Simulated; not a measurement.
# BaHCl (P4/nmm): settings compared

Aim: see how the results for BaHCl move with the level of theory and the settings. Levels: LDA, PBEsol, r2SCAN. Tasks: band structure.

Everything below comes from runs of the program. Logs are shortened: lines on timing, memory, paths and dates and some standing lists are left out, and cuts for length are marked.

## (1) The structure

The structure is tetragonal, space group P4/nmm (No. 129). Conventional cell: a = 4.408 Å, b = 4.408 Å, c = 7.202 Å, α = 90.00°, β = 90.00°, γ = 90.00°. Ba (site symmetry 4mm) has 4 H at 2.69 Å as nearest neighbours. Cl (site symmetry 4mm) has 5 Ba at 3.13 to 3.27 Å and 4 H at 3.35 Å as nearest neighbours. H (site symmetry -4m2) is surrounded by 4 Ba at 2.69 Å.

## (2) Band structure, LDA

Input file input.yaml:

```yaml
crystal:
  lattice:
    - [4.408, 0.0, 0.0]
    - [0.0, 4.408, 0.0]
    - [0.0, 0.0, 7.202]
  atoms:
    - { symbol: Ba, position: [0.5, 0.0, 0.785] }
    - { symbol: Ba, position: [0.0, 0.5, 0.215] }
    - { symbol: Cl, position: [0.5, 0.0, 0.35] }
    - { symbol: Cl, position: [0.0, 0.5, 0.65] }
    - { symbol: H, position: [0.5, 0.5, 0.0] }
    - { symbol: H, position: [0.0, 0.0, 0.0] }
hamiltonian:
  xc: lda
  pseudopotentials: { kind: paw }
kpoints:
  mp_grid: { grid: [6, 6, 4] }
  band_path:
    path:
      - [[0.0, 0.0, 0.0], [0.0, 0.5, 0.0], [0.5, 0.5, 0.0], [0.0, 0.0, 0.0], [0.0, 0.0, 0.5], [0.0, 0.5, 0.5], [0.5, 0.5, 0.5], [0.0, 0.0, 0.5]]
      - [[0.0, 0.5, 0.0], [0.0, 0.5, 0.5]]
      - [[0.5, 0.5, 0.0], [0.5, 0.5, 0.5]]
    npoints: 14
scf:
  occupations: { method: fermi_dirac, width: 0.05 }
  n_extra_bands: 15
output:
  forces: true
  stress: true
  eigenvalues: true
  fatbands: true
```

Potentials or basis: built-in PAW.

Started as:

```sh
> dft run input.yaml --threads 2 --pin off --max-ram 5632MiB --backend cpu --events-out ev --progress --plain --runs-dir out
```

Standard output:

```text
Warning: RAYON_NUM_THREADS=2 ignored (pool sized by the plan → 2); use --threads N
scf.n_extra_bands = 15 over 18 filled bands (N_el = 36.0): the run solves 33 bands
Engine: dft, aarch64-unknown-linux-gnu
Pseudopotentials: kind: paw
Pseudopotential: Ba, paw, valence charge 10, recommended cutoff 420 eV (normal), Ba.paw
Pseudopotential: Cl, paw, valence charge 7, recommended cutoff 420 eV (normal), Cl.paw
Pseudopotential: H, paw, valence charge 1, recommended cutoff 420 eV (normal), H.paw
Functional definition: SPW92
  exchange = slater_x
  correlation = pw_c
Crystal: 6 atoms, lattice volume = 139.938 Å³
Basis set: ecut = 420 eV, 2713 PW (Γ)
Bands: 33, of which v1, the nominal top of the filled ones, is band 18 counted from 1 (17 counted from 0)
Symmetry: 16 space group operations
Space group: P4/nmm (ITA 129), of the structure as read, at distance tolerance 5.2e-5 Å
k-points: 30 of 144
Non-local potential: Ba, projectors of the file, l = 0: 3, l = 1: 2, l = 2: 2, l = 3: 2
Non-local potential: Cl, projectors of the file, l = 0: 2, l = 1: 2, l = 2: 2
Non-local potential: H, projectors of the file, l = 0: 2, l = 1: 1
PAW form: soft (Blöchl's): semilocal exchange-correlation on the pseudo side does not see the compensation charge
PAW frozen core: Ba, regenerated for the run's functional, and the local potential with it (the file was generated under x = pbe(κ = 0.804, μ = 0.2195149727645171), c = pbe(β = 0.06672455060314922))
PAW frozen core: Cl, regenerated for the run's functional, and the local potential with it (the file was generated under x = pbe(κ = 0.804, μ = 0.2195149727645171), c = pbe(β = 0.06672455060314922))
PAW one-centre angular grid: Ba, 194 points (default); XC on 64 Gauss nodes
PAW one-centre angular grid: Cl, 110 points (default); XC on 64 Gauss nodes
PAW one-centre angular grid: H, 110 points (default); XC on 64 Gauss nodes
Initial density: superposition of atomic densities (neutral atoms: chi_scale 0, normalization atom), corrected by the library's trained network
Initial wavefunctions: pseudopotential atomic-orbital guess
Functional: x = slater, c = lda
SCF iter   1: F=—  HF=-13688.369176 eV  |F-HF|=—  |Δ(HF+E_count)|=         —  Δρ=7.95e-3  dr2=8.59e-2  ethr=1.77e-3  ⟨swp⟩=10.1  Hψ=6131  notcnv=0  defer=76
preconditioner: auto → Resta (q_TF=auto, 2.176 Å⁻¹)  ε∞=2.7  [insulator: Δε(μ)=2.826 eV  Ē_g=13.562 eV  σ=0.050 eV  W_gap=1.00  n_scr=20 (ndim 8)  ℏωp=17.8 eV  f_vac=0.001  D(μ)=0.00/eV (n_scr^D=0)  ε∞_Penn≈2.7]
SCF iter   2: F=—  HF=-13688.343444 eV  |F-HF|=—  |Δ(HF+E_count)|=   2.57e-2  Δρ=3.35e-3  dr2=1.39e-2  ethr=2.39e-4  ⟨swp⟩=2.2  Hψ=1488  notcnv=0  defer=261
SCF iter   3: F=—  HF=-13688.339328 eV  |F-HF|=—  |Δ(HF+E_count)|=   4.12e-3  Δρ=5.32e-4  dr2=3.05e-4  ethr=3.86e-5  ⟨swp⟩=2.1  Hψ=943  notcnv=0  defer=261
SCF iter   4: F=—  HF=-13688.339344 eV  |F-HF|=—  |Δ(HF+E_count)|=   1.56e-5  Δρ=1.15e-4  dr2=2.27e-5  ethr=8.48e-7  ⟨swp⟩=2.7  Hψ=1234  notcnv=0  defer=261
SCF iter   5: F=—  HF=-13688.339344 eV  |F-HF|=—  |Δ(HF+E_count)|=   8.13e-8  Δρ=2.60e-5  dr2=1.14e-6  ethr=6.31e-8  ⟨swp⟩=2.8  Hψ=1277  notcnv=0  defer=261
SCF iter   6: F=-13688.339345 eV  HF=-13688.339345 eV  |F-HF|=2.28e-8  |Δ(HF+E_count)|=   4.24e-7  Δρ=7.64e-6  dr2=9.85e-8  ethr=2.78e-10  ⟨swp⟩=15.8  Hψ=7559  notcnv=0
SCF 1 converged in 6 iterations: F = -13688.339345 eV  dr2 = 9.85e-8
NSCF: frozen V_eff on 129 k-points
SCF converged after 6 iterations
Free energy (F): -13688.339345 eV
Harris-Foulkes:  -13688.339345 eV  (|F-HF|=2.28e-8)
Internal energy: -13688.339345 eV  (E = F + TS)
E sigma→0 (E₀):  -13688.339345 eV
Fermi energy:    6.409675 eV
--- Per-component energies (eV) ---
  E_band       = -148.245012
  E_kinetic    = 684.345893
  E_local      = -1028.881163  (includes V_loc(G=0)·N_el)
  E_nonlocal   = 182.535385
  E_hartree    = 313.316796
  E_xc         = -563.789058
  E_vxc        = -538.321347  (∫ρ·V_xc dr)
  E_paw        = -11366.465564  (= ΣΔE_a)
  E_vpaw       = -74.554121  (= ΣTr[D̂ρ^β])
  E_aug_tail   = -0.001976  (compensation charges beyond the density's cutoff)
  E_ewald      = -1910.345673
  E_core_change = 0.946015  (= ΣΔE_core)
  E_smearing   = -0.000000  (= −TS)
  E_closure    = -0.000000  (closes the sum)
  Σ components = -13688.339345   (vs F -13688.339345, Δ=0.00e0)
--- Forces (eV/Å), atoms counted from 1 ---
  atom   1  Ba     0.00000000     0.00000000     0.21347673
  atom   2  Ba     0.00000000     0.00000000    -0.21347673
  atom   3  Cl     0.00000000     0.00000000    -0.09369770
  atom   4  Cl     0.00000000     0.00000000     0.09369770
  atom   5  H      0.00000000     0.00000000    -0.00000000
  atom   6  H      0.00000000     0.00000000    -0.00000000
  max |Σ_I F_I| component: 1.08e-19 eV/Å
--- Stress (GPa, compression-positive) ---
       -3.375420       0.000000       0.000000
        0.000000      -3.375420       0.000000
        0.000000       0.000000      -2.655206
  P = ⅓ Tr σ = -3.1353 GPa (-31.353 kbar)
--- Band table (eV; the first three rows and the last of 30) ---
  k-point 0: bands = ["-20.9993", "-20.9527", "-9.4226", "-9.0599", "-6.2555", "-6.1204", "-6.1204", "-6.0211", "-5.9823", "-5.9823", "1.9874", "2.3769", "2.3769", "2.7213", "2.9544", "2.9544", "3.9262", "4.5436", "8.4634", "9.0426", "9.4825", "9.6358", "9.6358", "10.0574", "10.5019", "11.3148", "11.5879", "11.6695", "12.0893", "12.0893", "13.7189", "13.7189", "13.8670"]
  k-point 1: bands = ["-20.9952", "-20.9568", "-9.4355", "-9.0599", "-6.3058", "-6.1063", "-6.1063", "-5.9970", "-5.9970", "-5.9173", "1.9034", "2.2804", "2.3671", "2.3671", "2.9644", "2.9644", "4.4566", "4.5630", "8.0810", "8.9405", "9.7645", "9.7645", "10.1179", "10.2890", "10.5952", "11.1595", "11.5759", "11.9240", "11.9240", "12.3138", "13.4502", "13.4502", "13.7779"]
  k-point 2: bands = ["-20.9900", "-20.9620", "-9.4478", "-9.0607", "-6.3329", "-6.0867", "-6.0867", "-6.0173", "-6.0173", "-5.8361", "1.8400", "1.9670", "2.3577", "2.3577", "2.9740", "2.9740", "4.5833", "4.8518", "7.8422", "8.7665", "9.9291", "9.9291", "10.7134", "10.8304", "10.8672", "10.8782", "11.4791", "11.6545", "11.6545", "12.8766", "13.2133", "13.5371", "13.5810"]
  k-point 29: bands = ["-20.9359", "-20.9359", "-9.1953", "-9.1953", "-6.4688", "-6.4688", "-6.3017", "-6.3017", "-6.0348", "-6.0348", "1.8941", "1.8941", "2.2314", "2.2314", "2.8878", "2.8878", "4.5747", "4.5747", "9.8889", "9.8889", "10.5930", "10.5930", "11.9365", "11.9365", "12.4074", "12.4074", "12.5012", "12.5012", "12.7403", "12.7403", "13.2091", "13.2091", "13.8520"]
```

Wall time 22 s (2 threads of Arm Neoverse V1, shared host); peak memory 0.53 GiB.

Results:

| Quantity | Value |
| --- | --- |
| Free energy | -13688.3393 eV |
| Pressure | -3.1 GPa |
| Largest force | 0.213 eV/Å |
| Band gap on the k mesh | 2.99 eV, direct |
| Band gap along the path | 2.99 eV, direct |

Forces on the atoms (eV/Å):
```
Ba   0.000  0.000  0.213
Ba   0.000  0.000 -0.213
Cl   0.000  0.000 -0.094
Cl   0.000  0.000  0.094
H    0.000  0.000  0.000
H    0.000  0.000  0.000
```

Stress tensor (GPa, compression positive):
```
-3.38  0.00  0.00
 0.00 -3.38  0.00
 0.00  0.00 -2.66
```

Levels at the corners of the path, in eV from the valence-band top:
```csv
point,band 14,band 15,band 16,band 17,band 18,band 19,band 20,band 21,band 22,band 23
Γ,-2.13,-1.90,-1.90,-0.93,-0.31,3.61,4.19,4.63,4.78,4.78
X,-2.52,-2.20,-2.20,-0.30,-0.30,4.62,4.62,4.97,4.97,5.26
M,-2.37,-1.98,-1.98,-0.29,-0.29,4.04,4.04,6.61,6.61,6.99
Γ,-2.13,-1.90,-1.90,-0.93,-0.31,3.61,4.19,4.63,4.78,4.78
Z,-2.49,-1.88,-1.88,-0.27,0.00,2.99,3.91,5.08,5.08,5.86
R,-2.53,-2.28,-2.28,-0.09,-0.09,4.70,4.70,5.60,5.60,5.82
A,-2.62,-1.96,-1.96,-0.28,-0.28,5.04,5.04,5.74,5.74,7.08
Z,-2.49,-1.88,-1.88,-0.27,0.00,2.99,3.91,5.08,5.08,5.86
X,-2.52,-2.20,-2.20,-0.30,-0.30,4.62,4.62,4.97,4.97,5.26
R,-2.53,-2.28,-2.28,-0.09,-0.09,4.70,4.70,5.60,5.60,5.82
M,-2.37,-1.98,-1.98,-0.29,-0.29,4.04,4.04,6.61,6.61,6.99
A,-2.62,-1.96,-1.96,-0.28,-0.28,5.04,5.04,5.74,5.74,7.08
```

Caveat: spin-orbit coupling is left out, which moves the levels of the heavy elements; the PAW data sets come from PBE, with cores solved anew for the run's functional, which leaves a small shift of forces and pressure. LDA gaps usually lie below the measured ones, often by a third to a half.

## (3) Band structure, PBEsol

input.yaml: that of step 2 with these lines changed.

```diff
@@ -13,3 +13,3 @@
 hamiltonian:
-  xc: lda
+  xc: pbesol
   pseudopotentials: { kind: paw }
@@ -30,2 +30,6 @@
   eigenvalues: true
-  fatbands: true
+  fatbands: false
+  write_density: true
+  write_potential: true
+  elf: true
+  volumetric_format: npy
```

Potentials or basis: built-in PAW.

Started as:

```sh
> dft run input.yaml --threads 2 --pin off --max-ram 5632MiB --backend cpu --events-out ev --progress --plain --runs-dir out
```

Run time: 16 s. Hardware: 2 threads of Arm Neoverse V1, shared host; peak memory 0.57 GiB.

The run converged. Its results:

```yaml
Free_energy: -13887.8188 eV
Pressure: -1.6 GPa
Largest_force: 0.283 eV/Å
Band_gap_on_the_k_mesh: 3.11 eV, direct
Band_gap_along_the_path: 3.11 eV, direct
```

Forces on the atoms (eV/Å):
```
Ba   0.000  0.000  0.283
Ba   0.000  0.000 -0.283
Cl   0.000  0.000 -0.102
Cl   0.000  0.000  0.102
H    0.000  0.000  0.000
H    0.000  0.000  0.000
```

Stress tensor (GPa, compression positive):
```
-1.84  0.00  0.00
 0.00 -1.84  0.00
 0.00  0.00 -1.20
```

Levels at the corners of the path, in eV from the valence-band top:
| point | band 16 | band 17 | band 18 | band 19 | band 20 | band 21 |
| --- | --- | --- | --- | --- | --- | --- |
| Γ | -1.88 | -0.90 | -0.30 | 3.71 | 4.29 | 4.75 |
| X | -2.18 | -0.30 | -0.30 | 4.71 | 4.71 | 5.05 |
| M | -1.96 | -0.30 | -0.30 | 4.15 | 4.15 | 6.72 |
| Γ | -1.88 | -0.90 | -0.30 | 3.71 | 4.29 | 4.75 |
| Z | -1.86 | -0.26 | 0.00 | 3.11 | 4.07 | 5.14 |
| R | -2.26 | -0.10 | -0.10 | 4.80 | 4.80 | 5.67 |
| A | -1.95 | -0.28 | -0.28 | 5.12 | 5.12 | 5.85 |
| Z | -1.86 | -0.26 | 0.00 | 3.11 | 4.07 | 5.14 |
| X | -2.18 | -0.30 | -0.30 | 4.71 | 4.71 | 5.05 |
| R | -2.26 | -0.10 | -0.10 | 4.80 | 4.80 | 5.67 |
| M | -1.96 | -0.30 | -0.30 | 4.15 | 4.15 | 6.72 |
| A | -1.95 | -0.28 | -0.28 | 5.12 | 5.12 | 5.85 |

Caveat: spin-orbit coupling is left out, which moves the levels of the heavy elements; the PAW data sets come from PBE, with cores solved anew for the run's functional, which leaves a small shift of forces and pressure.

## (4) Band structure, r2SCAN

input.yaml: that of step 3 with these lines changed.

```diff
@@ -13,3 +13,3 @@
 hamiltonian:
-  xc: pbesol
+  xc: r2scan
   pseudopotentials: { kind: paw }
@@ -31,5 +31 @@
   fatbands: false
-  write_density: true
-  write_potential: true
-  elf: true
-  volumetric_format: npy
```

Started as:

```sh
> dft run input.yaml --threads 2 --pin off --max-ram 5632MiB --backend cpu --events-out ev --progress --plain --runs-dir out
```

Run time: 29 s. Hardware: 2 threads of Arm Neoverse V1, shared host; peak memory 0.79 GiB.

The run converged. Its results:

| Quantity | Value |
| --- | --- |
| Free energy | -14138.9764 eV |
| Pressure | 0.1 GPa |
| Largest force | 0.368 eV/Å |
| Band gap on the k mesh | 3.65 eV, direct |
| Band gap along the path | 3.65 eV, direct |

Forces on the atoms (eV/Å):
```
Ba   0.000  0.000  0.368
Ba   0.000  0.000 -0.368
Cl   0.000  0.000 -0.088
Cl   0.000  0.000  0.088
H    0.000  0.000  0.000
H    0.000  0.000  0.000
```

Stress tensor (GPa, compression positive):
```
-0.16  0.00  0.00
 0.00 -0.16  0.00
 0.00  0.00  0.58
```

Levels at the corners of the path, in eV from the valence-band top:
```tsv
point	band 14	band 15	band 16	band 17	band 18	band 19	band 20	band 21	band 22	band 23
Γ	-2.18	-2.00	-2.00	-0.80	-0.27	4.28	4.98	5.23	5.48	5.48
X	-2.60	-2.27	-2.27	-0.29	-0.29	5.34	5.34	5.68	5.68	6.02
M	-2.44	-2.07	-2.07	-0.29	-0.29	4.89	4.89	7.35	7.35	7.70
Γ	-2.18	-2.00	-2.00	-0.80	-0.27	4.28	4.98	5.23	5.48	5.48
Z	-2.58	-1.98	-1.98	-0.24	0.00	3.65	4.87	5.77	5.77	6.48
R	-2.61	-2.34	-2.34	-0.10	-0.10	5.42	5.42	6.31	6.31	6.58
A	-2.66	-2.06	-2.06	-0.27	-0.27	5.83	5.83	6.47	6.47	7.95
Z	-2.58	-1.98	-1.98	-0.24	0.00	3.65	4.87	5.77	5.77	6.48
X	-2.60	-2.27	-2.27	-0.29	-0.29	5.34	5.34	5.68	5.68	6.02
R	-2.61	-2.34	-2.34	-0.10	-0.10	5.42	5.42	6.31	6.31	6.58
M	-2.44	-2.07	-2.07	-0.29	-0.29	4.89	4.89	7.35	7.35	7.70
A	-2.66	-2.06	-2.06	-0.27	-0.27	5.83	5.83	6.47	6.47	7.95
```

Caveat: spin-orbit coupling is left out, which moves the levels of the heavy elements; the PAW data sets come from PBE, with cores solved anew for the run's functional, which leaves a small shift of forces and pressure. r2SCAN opens gaps a little over a GGA but as a rule still falls short of measured ones.

## (5) The runs side by side

```csv
level,cutoff (eV),gap on the mesh (eV),pressure (GPa),largest force (eV/Å)
LDA,420,2.99,-3.1,0.21
PBEsol,420,3.11,-1.6,0.28
r2SCAN,500,3.65,0.1,0.37
```

Alike in all rows: task band structure; potentials or basis built-in PAW; no spin polarisation; cell as given; k mesh 6 × 6 × 4; smearing fermi-dirac 0.05 eV.

On the cell as given the gap runs from 2.99 eV (LDA) to 3.65 eV (r2SCAN). The pressure there spans -3.1 GPa (LDA) to 0.1 GPa (r2SCAN); a positive pressure means that this level wants a larger cell, a negative one a smaller.

Caveats: spin-orbit coupling is left out, which moves the levels of the heavy elements; the PAW data sets come from PBE, with cores solved anew for the run's functional, which leaves a small shift of forces and pressure.

Total energies depend on the potentials used, so only differences within one code and one set of settings carry meaning.
